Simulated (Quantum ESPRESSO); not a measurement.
Crystal: ZrS.

```
Zr S
1.0
     0.00000    2.62500    2.62500
     2.62500    0.00000    2.62500
     2.62500    2.62500    0.00000
Zr S
1 1
Direct
  0.00000 0.00000 0.00000
  0.50000 0.50000 0.50000
```

A run of Quantum ESPRESSO 7.5 on this cell left the log below. Logs are shortened: lines on timing, memory, paths and dates and some standing lists are left out, and cuts for length are marked.

```text
This program is part of the open-source Quantum ESPRESSO suite
     for quantum simulation of materials; please cite
[... 9 lines left out ...]
     --------------------
     sticks:   dense  smooth     PW     G-vecs:    dense   smooth      PW
     Sum        1495     745    235                38157    13539    2277

     Using Slab Decomposition

     bravais-lattice index     =            0
     lattice parameter (alat)  =       7.0153  a.u.
     unit-cell volume          =     244.1263 (a.u.)^3
     number of atoms/cell      =            2
     number of atomic types    =            2
     number of electrons       =        18.00
     number of Kohn-Sham states=           15
     kinetic-energy cutoff     =      55.0000  Ry
     charge density cutoff     =     440.0000  Ry
     scf convergence threshold =      4.0E-10
     mixing beta               =       0.5000
     number of iterations used =            8  plain     mixing
     Exchange-correlation=  SLA  PW   PBX  PBC
                           (   1   4   3   4   0   0   0)

     celldm(1)=   7.015250  celldm(2)=   0.000000  celldm(3)=   0.000000
     celldm(4)=   0.000000  celldm(5)=   0.000000  celldm(6)=   0.000000

     crystal axes: (cart. coord. in units of alat)
               a(1) = (   0.000000   0.707107   0.707107 )
               a(2) = (   0.707107   0.000000   0.707107 )
               a(3) = (   0.707107   0.707107   0.000000 )

     reciprocal axes: (cart. coord. in units 2 pi/alat)
               b(1) = ( -0.707107  0.707107  0.707107 )
               b(2) = (  0.707107 -0.707107  0.707107 )
               b(3) = (  0.707107  0.707107 -0.707107 )

     PseudoPot. # 1 for Zr read from file:
     Zr_pbe_v1.uspp.F.UPF
     Pseudo is Ultrasoft + core correction, Zval = 12.0
     Generated by new atomic code, or converted to UPF format
     Using radial grid of  887 points,  6 beta functions with:
                l(1) =   0
                l(2) =   0
                l(3) =   1
                l(4) =   1
                l(5) =   2
                l(6) =   2
     Q(r) pseudized with  6 coefficients,  rinner =    1.200   1.200   1.200
                                                       1.200   1.200

     PseudoPot. # 2 for S  read from file:
     s_pbe_v1.4.uspp.F.UPF
     Pseudo is Ultrasoft + core correction, Zval =  6.0
     Generated by new atomic code, or converted to UPF format
[... 24 lines left out ...]
        k(    1) = (   0.0000000   0.0000000   0.0000000), wk =   0.0027435
        k(    2) = (   0.0785674   0.0785674  -0.0785674), wk =   0.0219479
        k(    3) = (   0.1571348   0.1571348  -0.1571348), wk =   0.0219479
        k(    4) = (   0.2357023   0.2357023  -0.2357023), wk =   0.0219479
        k(    5) = (   0.3142697   0.3142697  -0.3142697), wk =   0.0219479
        k(    6) = (   0.1571348   0.0000000  -0.0000000), wk =   0.0164609
[... 27 lines left out ...]
        k(   34) = (  -0.0000000  -0.4714045   0.6285394), wk =   0.0658436
        k(   35) = (  -0.0785674  -0.3928371   0.7071068), wk =   0.0658436

     Dense  grid:    38157 G-vectors     FFT dimensions: (  48,  48,  48)

     Smooth grid:    13539 G-vectors     FFT dimensions: (  36,  36,  36)

     Initial potential from superposition of free atoms

     starting charge      17.9978, renormalised to      18.0000

     negative rho (up, down):  6.110E-02 0.000E+00
     Starting wfcs are   17 randomized atomic wfcs

     Self-consistent Calculation

     iteration #  1     ecut=    55.00 Ry     beta= 0.50
     Davidson diagonalization with overlap
     ethr =  1.00E-02,  avg # of iterations =  4.1

     Threshold (ethr) on eigenvalues was too large:
     Diagonalizing with lowered threshold

     Davidson diagonalization with overlap
     ethr =  1.94E-04,  avg # of iterations =  3.9

     negative rho (up, down):  6.130E-02 0.000E+00
[... 58 lines left out ...]
     iteration #  8     ecut=    55.00 Ry     beta= 0.50
     Davidson diagonalization with overlap
     ethr =  5.36E-11,  avg # of iterations =  2.0

     negative rho (up, down):  6.149E-02 0.000E+00

     End of self-consistent calculation

          k = 0.0000 0.0000 0.0000 (  1687 PWs)   bands (ev):

   -35.3176 -13.2828 -13.2828 -13.2828  -1.1556  11.1541  11.1541  11.1541
    13.3661  13.3661  13.3661  14.0357  14.0357  16.5636  21.9169

          k = 0.0786 0.0786-0.0786 (  1705 PWs)   bands (ev):
[... 166 lines left out ...]
   -35.2843 -13.4946 -13.4521 -13.3910  -0.0048   8.3096   8.8830   8.9041
    14.2845  15.2180  16.4972  17.0248  17.3393  21.5282  22.2594

     the Fermi energy is    14.6607 ev

!    total energy              =    -123.45595415 Ry
     estimated scf accuracy    <          1.4E-11 Ry
     smearing contrib. (-TS)   =      -0.00087980 Ry
     internal energy E=F+TS    =    -123.45507435 Ry

     The total energy is F=E-TS. E is the sum of the following terms:
     one-electron contribution =     -13.57579019 Ry
     hartree contribution      =      15.53576431 Ry
     xc contribution           =     -26.41388373 Ry
     ewald contribution        =     -99.00116474 Ry

     convergence has been achieved in   8 iterations

     negative rho (up, down):  6.149E-02 0.000E+00

     Forces acting on atoms (cartesian axes, Ry/au):

     atom    1 type  1   force =    -0.00000000   -0.00000000    0.00000000
     atom    2 type  2   force =     0.00000000    0.00000000   -0.00000000

     Total force =     0.000000     Total SCF correction =     0.000000

     Computing stress (Cartesian axis) and pressure

     negative rho (up, down):  6.149E-02 0.000E+00
          total   stress  (Ry/bohr**3)                   (kbar)     P=      -17.68
  -0.00012020  -0.00000000  -0.00000000          -17.68       -0.00       -0.00
  -0.00000000  -0.00012020  -0.00000000           -0.00      -17.68       -0.00
  -0.00000000  -0.00000000  -0.00012020           -0.00       -0.00      -17.68

=------------------------------------------------------------------------------=
   JOB DONE.
=------------------------------------------------------------------------------=
```

Question: Write the input and the command behind it.

Answer: Single point with PBE, no spin polarisation. The files as run (others can give the same):

pw.in
```
&CONTROL
  calculation = 'scf'
  prefix = 'pwscf'
  outdir = './tmp'
  pseudo_dir = './pseudo'
  tprnfor = .true.
  tstress = .true.
  disk_io = 'nowf'
/
&SYSTEM
  ibrav = 0
  nat = 2
  ntyp = 2
  ecutwfc = 55
  ecutrho = 440
  nbnd = 15
  occupations = 'smearing'
  smearing = 'fd'
  degauss = 0.00367493
/
&ELECTRONS
  conv_thr = 4d-10
  electron_maxstep = 120
  mixing_beta = 0.5
/
ATOMIC_SPECIES
Zr    91.2240 Zr_pbe_v1.uspp.F.UPF
S     32.0600 s_pbe_v1.4.uspp.F.UPF
CELL_PARAMETERS angstrom
   0.0000000000    2.6250000000    2.6250000000
   2.6250000000    0.0000000000    2.6250000000
   2.6250000000    2.6250000000    0.0000000000
ATOMIC_POSITIONS crystal
Zr     0.0000000000    0.0000000000    0.0000000000
S      0.5000000000    0.5000000000    0.5000000000
K_POINTS automatic
9 9 9 0 0 0
```

Potentials or basis: SSSP 1.3 efficiency PBE.
Run with:
```console
$ OMP_NUM_THREADS=1 pw.x -in pw.in > pw.out
```

Run time: a run of the PBE single point behind this (2 atoms in its input) took 23 s of wall time on one thread of Arm Neoverse V1. The host was shared with other jobs.
